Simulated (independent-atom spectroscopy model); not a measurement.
Calculated with the Sherman equation for a thick sample under monochromatic light: primary fluorescence only, ideal detector. Only a fixed set of main lines is modelled (Kα, Kβ; from Sc Lℓ, Lη, Lα, Lβ1-4,6,15, Lγ1-3; from Gd Mα and Mβ, which are rough), and Siegbahn partners within 80 eV are merged at their weighted mean. Lines under 1 keV or 0.3 % are left out. Conditions: 12 keV photons, incidence 90°, take-off 30° from the surface.

Problem. Every element of the compound shows at least one peak. Which elements are present, and in what ratio?

| energy (keV) | relative intensity |
| --- | --- |
| 1.481 | 5.7 |
| 1.526 | 2.9 |
| 1.598 | 0.43 |
| 3.045 | 2.8 |
| 3.272 | 1.2 |
| 3.443 | 100.0 |
| 3.663 | 57.0 |
| 3.734 | 36.9 |
| 3.792 | 0.96 |
| 3.905 | 16.1 |
| 4.132 | 6.0 |
| 4.376 | 5.8 |

Solution. SnBr₂. Assignments: 1.481 Br Lα1,2, 1.526 Br Lβ1, 1.598 Br Lβ3,4, 3.045 Sn Lℓ, 3.272 Sn Lη, 3.443 Sn Lα1,2, 3.663 Sn Lβ1, 3.734 Sn Lβ3,4, 3.792 Sn Lβ6, 3.905 Sn Lβ2,15, 4.132 Sn Lγ1, 4.376 Sn Lγ2,3. In a thick sample the intensity ratios also depend on absorption in the matrix, so the composition follows only by matching a full calculation.
